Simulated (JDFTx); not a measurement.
# Li2S (Fm-3m) in JDFTx: a series of runs

The runs below take Li2S through relaxation of cell and atoms, with BLYP, PBE+D3(BJ), PBEsol+D3(BJ).

Program: JDFTx 1.7.0 (patched build). These are calculated values, not measurements. Logs are shortened: lines on timing, memory, paths and dates and some standing lists are left out, and cuts for length are marked. The log counts tension as positive stress, the text compression.

**1. Starting point**

It takes space group Fm-3m (No. 225, cubic). The conventional cell has a = 5.689 Å, b = 5.689 Å, c = 5.689 Å, α = 90.00°, β = 90.00°, γ = 90.00°. Around S (site symmetry m-3m) lie 8 Li at 2.46 Å. Li (site symmetry -43m) is surrounded by 4 S at 2.46 Å.

**2. Relaxation of cell and atoms, BLYP**

The input, Li2S.in:

```
lattice \
    0.0000000000     5.3753259615     5.3753259615 \
    5.3753259615     0.0000000000     5.3753259615 \
    5.3753259615     5.3753259615     0.0000000000
coords-type Cartesian
ion S      0.0000000000     0.0000000000     0.0000000000 1
ion Li     8.0629889422     8.0629889422     8.0629889422 1
ion Li     2.6876629807     2.6876629807     2.6876629807 1

ion-species pseudo/S.upf
ion-species pseudo/Li.upf
elec-cutoff 37 296
elec-ex-corr gga-x-b88 gga-c-lyp
kpoint-folding 8 8 8
elec-smearing Fermi 0.0018374661
elec-n-bands 11
electronic-SCF nIterations 100 energyDiffThreshold 1e-09
electronic-minimize nIterations 30 energyDiffThreshold 1e-7
forces-output-coords Cartesian
lattice-minimize nIterations 40 energyDiffThreshold 1e-6

dump-name run.$VAR
dump End Ecomponents EigStats BandEigs Kpoints Forces Stress ElecDensity Dtot KEdensity
```

Potentials or basis: PseudoDojo-SR-PBE-0.5-standard with smoothed tails.

On the command line:

```console
jdftx -c 1 -i Li2S.in -o Li2S.out
```

Output:

```text
*************** JDFTx 1.7.0 (patched build) ***************

Input parsed successfully to the following command list (including defaults):
[... the input with its defaults ...]

---------- Setting up symmetries ----------

Found 48 point-group symmetries of the bravais lattice
Found 48 space-group symmetries with basis
Applied RMS atom displacement 4.08246e-11 bohrs to make symmetries exact.

---------- Initializing the Grid ----------
R =
[            0      5.37533      5.37533  ]
[      5.37533            0      5.37533  ]
[      5.37533      5.37533            0  ]
unit cell volume = 310.631
G =
[  -0.584447   0.584447   0.584447  ]
[   0.584447  -0.584447   0.584447  ]
[   0.584447   0.584447  -0.584447  ]
Minimum fftbox size, Smin = [  60  60  60  ]
Chosen fftbox size, S = [  60  60  60  ]

---------- Initializing tighter grid for wavefunction operations ----------
R =
[            0      5.37533      5.37533  ]
[      5.37533            0      5.37533  ]
[      5.37533      5.37533            0  ]
unit cell volume = 310.631
G =
[  -0.584447   0.584447   0.584447  ]
[   0.584447  -0.584447   0.584447  ]
[   0.584447   0.584447  -0.584447  ]
Minimum fftbox size, Smin = [  44  44  44  ]
Chosen fftbox size, S = [  48  48  48  ]

---------- Exchange Correlation functional ----------
Initialized LibXC exchange functional 'Becke 88'
Initialized LibXC correlation functional 'Lee, Yang & Parr'

---------- Setting up pseudopotentials ----------
Width of ionic core gaussian charges (only for fluid interactions / plotting) set to 0

Reading pseudopotential file 'pseudo/S.upf':
  'S' pseudopotential, 'PBE' functional
  Generated using ONCVPSP code by D. R. Hamann
  6 valence electrons, 2 orbitals, 6 projectors, 1001 radial grid points, with lMax = 2
    3S    l: 0   occupation:  2.0   eigenvalue: -0.634163
    3P    l: 1   occupation:  4.0   eigenvalue: -0.257567
  Core radius for overlap checks: 1.43 bohrs.

Reading pseudopotential file 'pseudo/Li.upf':
  'Li' pseudopotential, 'PBE' functional
  Generated using ONCVPSP code by D. R. Hamann
  3 valence electrons, 2 orbitals, 4 projectors, 1001 radial grid points, with lMax = 1
    1S    l: 0   occupation:  2.0   eigenvalue: -1.905623
    2S    l: 0   occupation:  1.0   eigenvalue: -0.105624
  Core radius for overlap checks: 1.34 bohrs.

Initialized 2 species with 3 total atoms.

Folded 1 k-points by 8x8x8 to 512 k-points.

---------- Setting up k-points, bands, fillings ----------
Reduced to 29 k-points under symmetry.
Computing the number of bands and number of electrons
Calculating initial fillings.
nElectrons:  12.000000   nBands: 11   nStates: 29

----- Setting up reduced wavefunction bases (one per k-point) -----
average nbasis = 3340.330 , ideal nbasis = 3339.189

---------- Setting up ewald sum ----------
Optimum gaussian width for ewald sums = 2.281849 bohr.
Real space sum over 1331 unit cells with max indices [  5  5  5  ]
Reciprocal space sum over 3375 terms with max indices [  7  7  7  ]

---------- Allocating electronic variables ----------
Initializing wave functions:  linear combination of atomic orbitals
Note: number of bands (11) exceeds available atomic orbitals (8)
S pseudo-atom occupations:   s ( 2 )  p ( 4 )
Li pseudo-atom occupations:   s ( 2 1 )
	FillingsUpdate:  mu: +0.256459644  nElectrons: 12.000000
LCAOMinimize: Iter:   0  F: -24.6763554416783144  |grad|_K:  5.362e-03  alpha:  1.000e+00
	FillingsUpdate:  mu: +0.237213428  nElectrons: 12.000000
LCAOMinimize: Iter:   1  F: -24.7087649787211276  |grad|_K:  1.389e-04  alpha:  5.838e-01  linmin: -3.348e-01  cgtest:  9.119e-01
LCAOMinimize: Encountered beta<0, resetting CG.
[... 4 lines of inner loops ...]
LCAOMinimize: Encountered beta<0, resetting CG.
	FillingsUpdate:  mu: +0.236827551  nElectrons: 12.000000
LCAOMinimize: Iter:   4  F: -24.7087851039837716  |grad|_K:  6.526e-08  alpha:  8.861e-01  linmin:  6.888e-04  cgtest: -5.087e-03
LCAOMinimize: Converged (|Delta F|<1.000000e-06 for 2 iters).

--------- Lattice Minimization ---------

-------- Electronic minimization -----------
Will mix electronic density at each iteration.
	FillingsUpdate:  mu: +0.236827551  nElectrons: 12.000000
	FillingsUpdate:  mu: +0.184565111  nElectrons: 12.000000
SCF: Cycle:  0   F: -24.760315254340018   dF: -5.153e-02   |Residual|: 1.157e-01   |deigs|: 1.573e-01
	FillingsUpdate:  mu: +0.176618668  nElectrons: 12.000000
SCF: Cycle:  1   F: -24.782425696259558   dF: -2.211e-02   |Residual|: 2.988e-02   |deigs|: 2.058e-02
	FillingsUpdate:  mu: +0.176931970  nElectrons: 12.000000
SCF: Cycle:  2   F: -24.784073969512647   dF: -1.648e-03   |Residual|: 6.552e-03   |deigs|: 6.178e-03
	FillingsUpdate:  mu: +0.177523850  nElectrons: 12.000000
SCF: Cycle:  3   F: -24.784085637679155   dF: -1.167e-05   |Residual|: 1.183e-03   |deigs|: 1.354e-03
	FillingsUpdate:  mu: +0.177648210  nElectrons: 12.000000
SCF: Cycle:  4   F: -24.784086942969623   dF: -1.305e-06   |Residual|: 6.130e-04   |deigs|: 1.841e-04
	FillingsUpdate:  mu: +0.177843222  nElectrons: 12.000000
SCF: Cycle:  5   F: -24.784087348631250   dF: -4.057e-07   |Residual|: 1.144e-04   |deigs|: 1.662e-04
	FillingsUpdate:  mu: +0.177849173  nElectrons: 12.000000
SCF: Cycle:  6   F: -24.784087459196527   dF: -1.106e-07   |Residual|: 4.686e-05   |deigs|: 5.854e-05
	FillingsUpdate:  mu: +0.177865041  nElectrons: 12.000000
SCF: Cycle:  7   F: -24.784087505093137   dF: -4.590e-08   |Residual|: 1.291e-05   |deigs|: 5.550e-05
	FillingsUpdate:  mu: +0.177868164  nElectrons: 12.000000
SCF: Cycle:  8   F: -24.784087517807279   dF: -1.271e-08   |Residual|: 4.367e-06   |deigs|: 8.163e-05
	FillingsUpdate:  mu: +0.177867545  nElectrons: 12.000000
SCF: Cycle:  9   F: -24.784087524139153   dF: -6.332e-09   |Residual|: 9.254e-07   |deigs|: 1.105e-04
	FillingsUpdate:  mu: +0.177867789  nElectrons: 12.000000
SCF: Cycle: 10   F: -24.784087525521727   dF: -1.383e-09   |Residual|: 1.244e-06   |deigs|: 1.090e-04
	FillingsUpdate:  mu: +0.177867719  nElectrons: 12.000000
SCF: Cycle: 11   F: -24.784087526310586   dF: -7.889e-10   |Residual|: 1.479e-06   |deigs|: 4.416e-05
	FillingsUpdate:  mu: +0.177867730  nElectrons: 12.000000
SCF: Cycle: 12   F: -24.784087526471602   dF: -1.610e-10   |Residual|: 1.357e-06   |deigs|: 3.480e-05
SCF: Converged (|Delta E|<1.000000e-09 for 2 iters).

Setting wave functions to eigenvectors of Hamiltonian
# Lattice vectors:
R =
[            0      5.37533      5.37533  ]
[      5.37533            0      5.37533  ]
[      5.37533      5.37533            0  ]
unit cell volume = 310.631

# Strain tensor in Cartesian coordinates:
[            0            0            0  ]
[            0            0            0  ]
[            0            0            0  ]

# Stress tensor in Cartesian coordinates [Eh/a0^3]:
[ -5.95117e-05            0            0  ]
[            0 -5.95117e-05            0  ]
[            0            0 -5.95117e-05  ]

# Ionic positions in cartesian coordinates:
ion S  -0.000000000033333  -0.000000000033333  -0.000000000033333 1
ion Li   8.062988942216666   8.062988942216666   8.062988942216666 1
ion Li   2.687662980716667   2.687662980716667   2.687662980716667 1

# Forces in Cartesian coordinates:
force S   0.000000000000000   0.000000000000000  -0.000000000000000 1
force Li  -0.000000000000000  -0.000000000000000   0.000000000000000 1
force Li   0.000000000000000  -0.000000000000000   0.000000000000000 1

# Energy components:
   Eewald =      -15.1124385804103643
       EH =        4.8136053177066422
     Eloc =      -15.3075950962411209
      Enl =       -7.7554509669718215
      Exc =       -6.5607851947222846
 Exc_core =        0.7388544875525115
       KE =       14.3997225066148360
-------------------------------------
     Etot =      -24.7840875264716018
       TS =        0.0000000000000001
-------------------------------------
        F =      -24.7840875264716018

LatticeMinimize: Iter:   0  F: -24.784087526471602  |grad|_K:  4.728e-03

#--- Lowdin population analysis ---
# oxidation-state S -1.170
# oxidation-state Li +0.656 +0.656

-------- Electronic minimization -----------
Will mix electronic density at each iteration.
	FillingsUpdate:  mu: +0.177867730  nElectrons: 12.000000
	FillingsUpdate:  mu: +0.177580747  nElectrons: 12.000000
SCF: Cycle:  0   F: -24.784109429076061   dF: -1.391e-06   |Residual|: 2.293e-04   |deigs|: 3.437e-05
	FillingsUpdate:  mu: +0.177580404  nElectrons: 12.000000
SCF: Cycle:  1   F: -24.784109516561557   dF: -8.749e-08   |Residual|: 6.937e-05   |deigs|: 4.798e-05
	FillingsUpdate:  mu: +0.177579975  nElectrons: 12.000000
SCF: Cycle:  2   F: -24.784109525822924   dF: -9.261e-09   |Residual|: 1.150e-05   |deigs|: 3.990e-05
	FillingsUpdate:  mu: +0.177579793  nElectrons: 12.000000
SCF: Cycle:  3   F: -24.784109526022828   dF: -1.999e-10   |Residual|: 3.610e-06   |deigs|: 3.278e-05
	FillingsUpdate:  mu: +0.177579670  nElectrons: 12.000000
SCF: Cycle:  4   F: -24.784109526088649   dF: -6.582e-11   |Residual|: 1.565e-06   |deigs|: 3.281e-05
SCF: Converged (|Delta E|<1.000000e-09 for 2 iters).

Setting wave functions to eigenvectors of Hamiltonian
LatticeMinimize: 	Wolfe criterion not satisfied: alpha: 1  (E-E0)/|gdotd0|: -0.984228  gdotd/gdotd0: 0.969211 (taking cubic step)

-------- Electronic minimization -----------
Will mix electronic density at each iteration.
	FillingsUpdate:  mu: +0.177579670  nElectrons: 12.000000
	FillingsUpdate:  mu: +0.177006623  nElectrons: 12.000000
SCF: Cycle:  0   F: -24.784151134342110   dF: -5.552e-06   |Residual|: 4.657e-04   |deigs|: 1.418e-04
	FillingsUpdate:  mu: +0.177005717  nElectrons: 12.000000
SCF: Cycle:  1   F: -24.784151465898532   dF: -3.316e-07   |Residual|: 1.334e-04   |deigs|: 1.051e-04
	FillingsUpdate:  mu: +0.177005054  nElectrons: 12.000000
SCF: Cycle:  2   F: -24.784151500299302   dF: -3.440e-08   |Residual|: 2.118e-05   |deigs|: 4.641e-05
	FillingsUpdate:  mu: +0.177004684  nElectrons: 12.000000
SCF: Cycle:  3   F: -24.784151500906749   dF: -6.074e-10   |Residual|: 7.202e-06   |deigs|: 2.523e-05
	FillingsUpdate:  mu: +0.177004490  nElectrons: 12.000000
SCF: Cycle:  4   F: -24.784151501114707   dF: -2.080e-10   |Residual|: 3.323e-06   |deigs|: 2.345e-05
SCF: Converged (|Delta E|<1.000000e-09 for 2 iters).

Setting wave functions to eigenvectors of Hamiltonian
LatticeMinimize: 	Wolfe criterion not satisfied: alpha: 3  (E-E0)/|gdotd0|: -2.86213  gdotd/gdotd0: 0.909074 (taking cubic step)

-------- Electronic minimization -----------
Will mix electronic density at each iteration.
	FillingsUpdate:  mu: +0.177004490  nElectrons: 12.000000
	FillingsUpdate:  mu: +0.175862080  nElectrons: 12.000000
SCF: Cycle:  0   F: -24.784225950962210   dF: -2.195e-05   |Residual|: 9.344e-04   |deigs|: 1.656e-04
	FillingsUpdate:  mu: +0.175860301  nElectrons: 12.000000
SCF: Cycle:  1   F: -24.784227278388350   dF: -1.327e-06   |Residual|: 2.653e-04   |deigs|: 1.393e-04
	FillingsUpdate:  mu: +0.175859037  nElectrons: 12.000000
SCF: Cycle:  2   F: -24.784227415057899   dF: -1.367e-07   |Residual|: 4.254e-05   |deigs|: 5.876e-05
	FillingsUpdate:  mu: +0.175858292  nElectrons: 12.000000
SCF: Cycle:  3   F: -24.784227417411500   dF: -2.354e-09   |Residual|: 1.444e-05   |deigs|: 1.620e-05
	FillingsUpdate:  mu: +0.175857918  nElectrons: 12.000000
SCF: Cycle:  4   F: -24.784227418219295   dF: -8.078e-10   |Residual|: 6.631e-06   |deigs|: 1.452e-05
	FillingsUpdate:  mu: +0.175857898  nElectrons: 12.000000
SCF: Cycle:  5   F: -24.784227418402473   dF: -1.832e-10   |Residual|: 1.387e-06   |deigs|: 1.375e-05
SCF: Converged (|Delta E|<1.000000e-09 for 2 iters).

Setting wave functions to eigenvectors of Hamiltonian
# Lattice vectors:
R =
[            0       5.3905       5.3905  ]
[       5.3905            0       5.3905  ]
[       5.3905       5.3905            0  ]
unit cell volume = 313.269

# Strain tensor in Cartesian coordinates:
[   0.00282357            0            0  ]
[            0   0.00282357            0  ]
[            0            0   0.00282357  ]

# Stress tensor in Cartesian coordinates [Eh/a0^3]:
[ -4.66544e-05            0            0  ]
[            0 -4.66544e-05            0  ]
[            0            0 -4.66544e-05  ]

# Ionic positions in cartesian coordinates:
ion S  -0.000000000033427  -0.000000000033427  -0.000000000033427 1
ion Li   8.085755373572553   8.085755373572553   8.085755373572553 1
ion Li   2.695251791168567   2.695251791168567   2.695251791168567 1

# Forces in Cartesian coordinates:
force S  -0.000000000000000   0.000000000000000  -0.000000000000000 1
force Li   0.000000000000000  -0.000000000000000  -0.000000000000000 1
force Li   0.000000000000000  -0.000000000000000   0.000000000000000 1
[... 183 lines left out ...]
# Stress tensor in Cartesian coordinates [Eh/a0^3]:
[ -1.23163e-08            0            0  ]
[            0 -1.23163e-08            0  ]
[            0            0 -1.23163e-08  ]

# Ionic positions in cartesian coordinates:
ion S  -0.000000000033796  -0.000000000033796  -0.000000000033796 1
ion Li   8.174995210451723   8.174995210451723   8.174995210451723 1
ion Li   2.724998403461377   2.724998403461377   2.724998403461377 1

# Forces in Cartesian coordinates:
force S  -0.000000000000000  -0.000000000000000   0.000000000000000 1
force Li  -0.000000000000000  -0.000000000000000  -0.000000000000000 1
force Li  -0.000000000000000   0.000000000000000   0.000000000000000 1

# Energy components:
   Eewald =      -14.9053818414463191
       EH =        4.8994088672976490
     Eloc =      -15.5769955559774935
      Enl =       -7.7539712761113462
      Exc =       -6.5468971178878954
 Exc_core =        0.7388545959834132
       KE =       14.3605161568868276
-------------------------------------
     Etot =      -24.7844661712551648
       TS =        0.0000000000000001
-------------------------------------
        F =      -24.7844661712551648

LatticeMinimize: Iter:   4  F: -24.784466171255165  |grad|_K:  1.020e-06  alpha:  1.000e+00  linmin: -1.000e+00
LatticeMinimize: Converged (|Delta F|<1.000000e-06 for 2 iters).

#--- Lowdin population analysis ---
# oxidation-state S -1.165
# oxidation-state Li +0.653 +0.653

Dumping 'run.eigStats' ...
	eMin: -1.553879 at state 0 ( [ +0.000000 +0.000000 +0.000000 ] spin 0 )
	HOMO: +0.089108 at state 0 ( [ +0.000000 +0.000000 +0.000000 ] spin 0 )
	mu  : +0.168161
	LUMO: +0.222928 at state 20 ( [ +0.000000 +0.500000 +0.500000 ] spin 0 )
	eMax: +0.552219 at state 4 ( [ +0.000000 +0.000000 +0.500000 ] spin 0 )
	HOMO-LUMO gap: +0.133819
	Optical gap  : +0.158558 at state 0 ( [ +0.000000 +0.000000 +0.000000 ] spin 0 )
Done!
[note: mu as printed may lie anywhere between the filled and the empty levels]
```

It took 3.3 min on 1 thread of Arm Neoverse V2, shared host; peak memory 0.13 GiB.

Results:

```
Free energy                            : -674.4197 eV
Relaxed volume                         : 15.99 Å³/atom
Relaxed cell                           : a = 4.079 Å, b = 4.079 Å, c = 4.079 Å, α = 60.00°, β = 60.00°, γ = 60.00°
Space group after relaxing (to 0.05 Å) : Fm-3m (No. 225)
Energy gained by relaxing              : 3.4 meV/atom
Ionic steps                            : 5
Pressure after relaxing                : 0.0 GPa
Band gap on the k mesh                 : 3.64 eV, indirect (least direct gap 4.31 eV)
Loewdin charges                        : S -1.17; Li +0.65 e
```

The path:
```
step  energy change (eV)  largest force (eV/Å)  pressure (GPa)  volume (Å³)
   1              0.0000                0.0000            1.75        46.03
   2             -0.0038                0.0000            1.37        46.42
   3             -0.0103                0.0000            0.07        47.89
   4             -0.0103                0.0000            0.00        47.97
   5             -0.0103                0.0000            0.00        47.98
```

Final structure:
```
CELL_PARAMETERS angstrom
0.00000 2.88402 2.88402
2.88402 0.00000 2.88402
2.88402 2.88402 0.00000
ATOMIC_POSITIONS crystal
S 0.00000 0.00000 0.00000
Li 0.75000 0.75000 0.75000
Li 0.25000 0.25000 0.25000
```

Caveat: the potentials were made for another functional, which shifts forces and pressure. BLYP gives volumes clearly too large for solids.

(Part 1 of 2 ends here.)
